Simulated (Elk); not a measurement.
# HfB: other settings in Elk

How much does the result for HfB hang on the settings? Changed: nxlo 1, nempty 12, rgkmax 6. The runs shown use Elk.

Program: Elk 11.2.3 with local patches. Level of theory: DFT, PBE, all-electron APW+lo, core hole, Dirac cores, scalar-relativistic bands. These are calculated values, not measurements.

1 further run of the same task is left out (for a known fault of the program).

## 1. Starting point

The structure is cubic, space group Fm-3m (No. 225). Conventional cell: a = 4.620 Å, b = 4.620 Å, c = 4.620 Å, α = 90.00°, β = 90.00°, γ = 90.00°. Around Hf (site symmetry m-3m) lie 6 B at 2.31 Å. Around B (site symmetry m-3m) lie 6 Hf at 2.31 Å.

Coordinates:

```cif
data_structure
_symmetry_space_group_name_H-M 'Fm-3m'
_symmetry_Int_Tables_number 225
_cell_length_a 4.6200
_cell_length_b 4.6200
_cell_length_c 4.6200
_cell_angle_alpha 90.000
_cell_angle_beta 90.000
_cell_angle_gamma 90.000
_cell_volume 98.61
loop_
_atom_site_label
_atom_site_type_symbol
_atom_site_symmetry_multiplicity
_atom_site_Wyckoff_symbol
_atom_site_fract_x
_atom_site_fract_y
_atom_site_fract_z
_atom_site_occupancy
Hf1 Hf 4 b 0.50000 0.00000 0.00000 1
B1 B 4 a 0.00000 0.00000 0.00000 1
```

The file gives the conventional cell by its symmetry; the runs use the cell typed in the input.

Elk's input and logs are in atomic units (hartree, bohr).

Atoms are numbered in the order of the input: Hf1, B2.

## 2. The reference run

Contents of elk.in:

```
tasks
  0
  10

xctype
  20

rgkmax
  7.0

gmaxvr
  12.0

lmaxapw
  8

lmaxo
  6

lmaxi
  3

nrmtscf
  1.5

nempty
  10

epspot
  1e-06

epsengy
  1e-05

maxscl
  120

lradstp
  4

swidth
  0.003

sppath
  './'

avec
  0.00000000000 4.36526734789 4.36526734789
  4.36526734789 0.00000000000 4.36526734789
  4.36526734789 4.36526734789 0.00000000000

atoms
  2
  'Hf.in'
  1
  0.500000000000 0.500000000000 0.500000000000   0.000 0.000 0.000
  'B_h1.in'
  1
  0.000000000000 0.000000000000 0.000000000000   0.000 0.000 0.000

ngridk
  10 10 10

wplot
  150 100 1
  -0.45 0.75
```

Contents of Hf.in:

```
 'Hf'                                       : spsymb
 'hafnium'                                  : spname
  -72.0000                                  : spzn
   325367.3659                              : spmass
  0.235702E-06    2.5200    52.7922    700    : rminsp, rmt, rmaxsp, nrmt
  21                                        : nstsp
   1   0   1   2.00000  T                   : nsp, lsp, ksp, occsp, spcore
   2   0   1   2.00000  T
   2   1   1   2.00000  T
   2   1   2   4.00000  T
   3   0   1   2.00000  T
   3   1   1   2.00000  T
   3   1   2   4.00000  T
   3   2   2   4.00000  T
   3   2   3   6.00000  T
   4   0   1   2.00000  T
   4   1   1   2.00000  T
   4   1   2   4.00000  T
   4   2   2   4.00000  T
   4   2   3   6.00000  T
   4   3   3   6.00000  F
   4   3   4   8.00000  F
   5   0   1   2.00000  F
   5   1   1   2.00000  F
   5   1   2   4.00000  F
   5   2   2   2.00000  F
   6   0   1   2.00000  F
   1                                        : apword
    0.1500   0  F                           : apwe0, apwdm, apwve
   0                                        : nlx
   7                                        : nlorb
   0   2                                    : lorbl, lorbord
    0.1500   0  F                           : lorbe0, lorbdm, lorbve
    0.1500   1  F
   1   2                                    : lorbl, lorbord
    0.1500   0  F                           : lorbe0, lorbdm, lorbve
    0.1500   1  F
   2   2                                    : lorbl, lorbord
    0.1500   0  F                           : lorbe0, lorbdm, lorbve
    0.1500   1  F
   3   2                                    : lorbl, lorbord
    0.1500   0  F                           : lorbe0, lorbdm, lorbve
    0.1500   1  F
   3   2                                    : lorbl, lorbord
    0.1500   0  F                           : lorbe0, lorbdm, lorbve
   -0.5852   0  T
   0   2                                    : lorbl, lorbord
    0.1500   0  F                           : lorbe0, lorbdm, lorbve
   -2.4529   0  T
   1   2                                    : lorbl, lorbord
    0.1500   0  F                           : lorbe0, lorbdm, lorbve
   -1.2221   0  T
```

Contents of B_h1.in:

```
 'B_h1'    : spsymb
 'boron'                                    : spname
  -5.0000    : spzn
   19707.24742                              : spmass
  0.894427E-06    1.6200    45.4840    300    : rminsp, rmt, rmaxsp, nrmt
   3                                        : nstsp
   1   0   1   1.00000  T    : nsp, lsp, ksp, occsp, spcore
   2   0   1   2.00000  F
   2   1   1   2.00000  F
   1                                        : apword
    0.1500   0  F                           : apwe0, apwdm, apwve
   0                                        : nlx
   2                                        : nlorb
   0   2                                    : lorbl, lorbord
    0.1500   0  F                           : lorbe0, lorbdm, lorbve
    0.1500   1  F
   1   2                                    : lorbl, lorbord
    0.1500   0  F                           : lorbe0, lorbdm, lorbve
    0.1500   1  F
```

Command:

```bash
OMP_NUM_THREADS=1 elk
```

The last loop of INFO.OUT:

```text
┌──────────────────┐
│ Loop number : 20 │
└──────────────────┘

Energies :
 Fermi                       :     0.41716905664893
 sum of occupied eigenvalues :     -9230.5877068699
 electron kinetic            :      16906.906296987
 core electron kinetic       :      16361.814891865
 Coulomb                     :     -31709.511390160
 Coulomb potential           :     -25727.979719734
 nuclear-nuclear             :     -1412.6943423775
 electron-nuclear            :     -34892.464681235
 Hartree                     :      4595.6476334530
 Madelung                    :     -18845.521530293
 xc potential                :     -409.51428412331
 exchange                    :     -308.55264679108
 correlation                 :     -4.5345101069077
 electron entropic           :    -0.22448567647570E-03
 total energy                :     -15115.692474556

Density of states at Fermi energy :    7.403492696
 (states/Hartree/unit cell)

Estimated indirect band gap :   0.4179223654E-02
 from k-point 2 to k-point 16
Estimated direct band gap   :   0.1716090025E-01
 at k-point 16

Charges :
 core                        :    47.00000000
 valence                     :    30.00000000
 interstitial                :    3.394680299
 muffin-tins (core leakage)
  species : 1 (Hf)
   atom 1                    :    69.93528113     (  0.1822060383E-05)
  species : 2 (B_h1)
   atom 1                    :    3.670038574     (  0.4343513290E-04)
 total in muffin-tins        :    73.60531970
 total calculated charge     :    77.00011099
 total charge                :    77.00000000
 error                       :   0.1109884928E-03

┌──────────────────────────────┐
│ Self-consistent loop stopped │
└──────────────────────────────┘

Wrote STATE.OUT
```

Wall time 24 s (1 thread of Intel Xeon Platinum 8488C (Sapphire Rapids), shared host); peak memory 0.06 GiB.

Result: no gap.

## 3. With nxlo 1, nempty 12, rgkmax 6

elk.in, as its differences from that of step 2:

```diff
@@ -2,3 +2,2 @@
   0
-  10
 
@@ -8,3 +7,3 @@
 rgkmax
-  7.0
+  6
 
@@ -26,3 +25,3 @@
 nempty
-  10
+  12
 
@@ -42,2 +41,5 @@
   0.003
+
+nxlo
+  1
 
@@ -62,5 +64 @@
   10 10 10
-
-wplot
-  150 100 1
-  -0.45 0.75
```

Hf.in is that of step 2.

B_h1.in is that of step 2.

Command:

```bash
OMP_NUM_THREADS=1 elk
```

stdout:

```text
┌─────────────────────────────────┐
│ Elk code version 11.2.3 started │
└─────────────────────────────────┘

Info(readinput): the functional depends on the density's gradient
 twice the muffin-tin radial points are taken where nrmtscf is not given

┌──────────────────┐
│ Current task : 0 │
└──────────────────┘

Info(findsymcrys): atomic basis shift (lattice) :
  0.5000000000      0.5000000000      0.5000000000
See GEOMETRY.OUT for new atomic positions

┌──────────────────┐
│ Elk code stopped │
└──────────────────┘
```

INFO.OUT:

```text
┌─────────────────────────┐
│ Elk code version 11.2.3 │
└─────────────────────────┘

All units are atomic (Hartree, Bohr, etc.)

┌─────────────────────────────────────────────────┐
│ Ground-state run starting from atomic densities │
└─────────────────────────────────────────────────┘

Lattice vectors :
   0.000000000       4.365267348       4.365267348
   4.365267348       0.000000000       4.365267348
   4.365267348       4.365267348       0.000000000

Reciprocal lattice vectors :
 -0.7196793239      0.7196793239      0.7196793239
  0.7196793239     -0.7196793239      0.7196793239
  0.7196793239      0.7196793239     -0.7196793239

Unit cell volume      :    166.3652192
Brillouin zone volume :    1.490998026

Muffin-tin inner radius fraction :   0.1000000000E-01

Nuclei treated as point charges

Species : 1 (Hf)
 parameters loaded from : Hf.in
 name : hafnium
 nuclear charge    :   -72.00000000
 electronic charge :    72.00000000
 atomic mass :    325367.3659
 muffin-tin radius :    2.520000000
 number of radial points in muffin-tin :   1049
 inner part over the whole radius :   0.9827978271E-02
 number on inner part of muffin-tin    :    757
 approximate nuclear radius :   0.1000320365E-03
 number of mesh points to nuclear radius :    409
 atomic positions (lattice), magnetic fields (Cartesian) :
  1 :   0.00000000  0.00000000  0.00000000    0.00000000  0.00000000  0.00000000

Species : 2 (B_h1)
 parameters loaded from : B_h1.in
 name : boron
 nuclear charge    :   -5.000000000
 electronic charge :    5.000000000
 atomic mass :    19707.24742
 muffin-tin radius :    1.620000000
 number of radial points in muffin-tin :    449
 inner part over the whole radius :   0.9757887820E-02
 number on inner part of muffin-tin    :    309
 approximate nuclear radius :   0.4534157419E-04
 number of mesh points to nuclear radius :    132
 atomic positions (lattice), magnetic fields (Cartesian) :
  1 :   0.50000000  0.50000000  0.50000000    0.00000000  0.00000000  0.00000000

Total number of atoms per unit cell :    2
Total muffin-tin volume :    84.84200200
 ratio of muffin-tin to unit cell volume :   0.5099743951

Spin treatment :
 spin-unpolarised

Number of Bravais lattice symmetries :   48
Number of crystal symmetries         :   48
Crystal has inversion symmetry
Real symmetric eigensolver will be used

k-point grid :     10    10    10
k-point offset :    0.000000000       0.000000000       0.000000000
k-point set is reduced with full crystal symmetry group
Total number of k-points :       47

Muffin-tin radius times maximum |G+k| :    6.000000000
 using average radius
Maximum |G+k| for APW functions       :    2.898550725
Maximum (1/2)|G+k|²                   :    4.200798152
Maximum |G| for potential and density :    12.00000000
Constant for pseudocharge density :    8
 order of it for each species :   15  15
 order of it for pair densities of each species (exact exchange by exxq0 0: 15) :   11   4
Radial integration step length :    4

G-vector grid sizes :     24    24    24
Number of G-vectors :     4909

Maximum angular momentum used for
 APW functions            :    8
 outer part of muffin-tin :    6
 inner part of muffin-tin :    3

Total nuclear charge    :   -77.00000000
Total core charge       :    47.00000000
Total valence charge    :    30.00000000
Total excess charge     :    0.000000000
Total electronic charge :    77.00000000

Effective Wigner radius, rₛ :   0.8019754379

Number of empty states         :     24
Total number of valence states :     40
Total number of core states    :     48

Third-order local-orbitals added for an l without core states : T
Total number of local-orbitals :     55

Exchange-correlation functional :     20     0     0
 Perdew-Burke-Ernzerhof, Phys. Rev. Lett. 77, 3865 (1996)
 gradient requirement :    1
 generalised gradient approximation (GGA)

Smearing type :    3
 Fermi-Dirac
Smearing width :   0.3000000000E-02
Effective electronic temperature (K) :    947.3250744

Mixing type :    3
 Broyden mixing, J. Phys. A: Math. Gen. 17, L317 (1984)

Kohn-Sham potential initialised from atomic data

┌──────────────────────────────┐
│ Self-consistent loop started │
└──────────────────────────────┘

┌─────────────────┐
│ Loop number : 1 │
└─────────────────┘

Energies :
 Fermi                       :     0.22429580890833
 sum of occupied eigenvalues :     -9235.5947171963
 electron kinetic            :      16901.331976637
 core electron kinetic       :      16361.854681254
 Coulomb                     :     -31704.402056140
 Coulomb potential           :     -25741.577489841
 nuclear-nuclear             :     -1412.6943423775
 electron-nuclear            :     -34869.847143384
 Hartree                     :      4578.1394296216
 Madelung                    :     -18833.613311220
 xc potential                :     -395.34920399259
 exchange                    :     -308.42334894902
 correlation                 :     -4.5108853353124
 electron entropic           :    -0.42009269932807E-04
 total energy                :     -15116.004355797

Density of states at Fermi energy :    1.396230890
 (states/Hartree/unit cell)

Estimated indirect band gap :   0.4269198427E-03
 from k-point 1 to k-point 31
Estimated direct band gap   :   0.2843136996E-01
 at k-point 31

Charges :
 core                        :    47.00000000
 valence                     :    30.00000000
 interstitial                :    3.283115261
 muffin-tins (core leakage)
  species : 1 (Hf)
   atom 1                    :    69.33143456     (  0.2019509118E-05)
  species : 2 (B_h1)
   atom 1                    :    4.385450177     (  0.4199290652E-04)
 total in muffin-tins        :    73.71688474
 total calculated charge     :    77.00002997
 total charge                :    77.00000000
 error                       :   0.2997094803E-04

┌─────────────────┐
│ Loop number : 2 │
└─────────────────┘

Energies :
 Fermi                       :     0.22633010791409
 sum of occupied eigenvalues :     -9235.7128287938
 electron kinetic            :      16901.509301824
 core electron kinetic       :      16361.831700364
 Coulomb                     :     -31704.643129267
 Coulomb potential           :     -25741.239615809
 nuclear-nuclear             :     -1412.6943423775
 electron-nuclear            :     -34870.666033059
 Hartree                     :      4578.7172461694
 Madelung                    :     -18834.023321362
 xc potential                :     -395.98251480896
 exchange                    :     -308.42968520382
 correlation                 :     -4.5115380311160
 electron entropic           :    -0.47242855087054E-04
 total energy                :     -15116.075097920

Density of states at Fermi energy :    1.541365826
 (states/Hartree/unit cell)

Estimated indirect band gap :   0.2208499102E-02
 from k-point 31 to k-point 1
Estimated direct band gap   :   0.3716047427E-01
 at k-point 28

Charges :
 core                        :    47.00000000
 valence                     :    30.00000000
 interstitial                :    3.289021891
 muffin-tins (core leakage)
  species : 1 (Hf)
   atom 1                    :    69.34575018     (  0.2012494811E-05)
  species : 2 (B_h1)
   atom 1                    :    4.365227929     (  0.4207355018E-04)
 total in muffin-tins        :    73.71097811
 total calculated charge     :    77.00003630
 total charge                :    77.00000000
 error                       :   0.3630384259E-04

RMS change in Kohn-Sham potential (target) :    2.558223216     (  0.1000000000E-05)
Absolute change in total energy (target)   :   0.7074212375E-01 (  0.1000000000E-04)

[... loops left out ...]

┌──────────────────┐
│ Loop number : 18 │
└──────────────────┘

Energies :
 Fermi                       :     0.40000027377775
 sum of occupied eigenvalues :     -9231.8200402777
 electron kinetic            :      16906.929701146
 core electron kinetic       :      16361.761607971
 Coulomb                     :     -31709.513646167
 Coulomb potential           :     -25729.228156425
 nuclear-nuclear             :     -1412.6943423775
 electron-nuclear            :     -34892.611264975
 Hartree                     :      4595.7919611861
 Madelung                    :     -18844.899567954
 xc potential                :     -409.52158499834
 exchange                    :     -308.55468717154
 correlation                 :     -4.5343730022878
 electron entropic           :    -0.23498554861353E-03
 total energy                :     -15115.673240180

Density of states at Fermi energy :    7.778273341
 (states/Hartree/unit cell)

Estimated indirect band gap :   0.4099276704E-02
 from k-point 2 to k-point 16
Estimated direct band gap   :   0.1666965870E-01
 at k-point 16

Charges :
 core                        :    47.00000000
 valence                     :    30.00000000
 interstitial                :    3.427725986
 muffin-tins (core leakage)
  species : 1 (Hf)
   atom 1                    :    69.92739674     (  0.1827206418E-05)
  species : 2 (B_h1)
   atom 1                    :    3.644877277     (  0.4326960962E-04)
 total in muffin-tins        :    73.57227401
 total calculated charge     :    77.00022172
 total charge                :    77.00000000
 error                       :   0.2217230767E-03

RMS change in Kohn-Sham potential (target) :   0.7402380785E-07 (  0.1000000000E-05)
Absolute change in total energy (target)   :   0.7184160495E-05 (  0.1000000000E-04)

Convergence targets achieved

┌──────────────────┐
│ Loop number : 19 │
└──────────────────┘

Energies :
 Fermi                       :     0.40000027633551
 sum of occupied eigenvalues :     -9231.8200395389
 electron kinetic            :      16906.929697768
 core electron kinetic       :      16361.761605349
 Coulomb                     :     -31709.513641934
 Coulomb potential           :     -25729.228153910
 nuclear-nuclear             :     -1412.6943423775
 electron-nuclear            :     -34892.611259046
 Hartree                     :      4595.7919594899
 Madelung                    :     -18844.899564979
 xc potential                :     -409.52158339633
 exchange                    :     -308.55468711322
 correlation                 :     -4.5343730002261
 electron entropic           :    -0.23498551493924E-03
 total energy                :     -15115.673239265

Density of states at Fermi energy :    7.778271939
 (states/Hartree/unit cell)

Estimated indirect band gap :   0.4099282397E-02
 from k-point 2 to k-point 16
Estimated direct band gap   :   0.1666966365E-01
 at k-point 16

Charges :
 core                        :    47.00000000
 valence                     :    30.00000000
 interstitial                :    3.427725929
 muffin-tins (core leakage)
  species : 1 (Hf)
   atom 1                    :    69.92739676     (  0.1827207932E-05)
  species : 2 (B_h1)
   atom 1                    :    3.644877316     (  0.4326961017E-04)
 total in muffin-tins        :    73.57227407
 total calculated charge     :    77.00022172
 total charge                :    77.00000000
 error                       :   0.2217231216E-03

┌──────────────────────────────┐
│ Self-consistent loop stopped │
└──────────────────────────────┘

Wrote STATE.OUT
```

Run time: 13 s. Hardware: 1 thread of Intel Xeon Platinum 8488C (Sapphire Rapids), shared host; peak memory 0.05 GiB.

In short: no gap.

## 4. Comparison

```
            run  total energy (Ha)  sphere charge Hf1 (e)  sphere charge B2 (e)
reference (PBE)        -15115.6925                 69.935                 3.670
  changed (PBE)        -15115.6732                 69.927                 3.645
```

## 5. Summary of results

```
                         quantity            value
           change of total energy  +261.7 meV/atom
largest change of a sphere charge          0.025 e
                              gap      none → none
```

The total energy moves by +261.7 meV/atom, so one of the two runs is far from converged in its basis. Sphere charges move by at most 0.025 e. More than one setting changed, so the shift can have more than one cause.
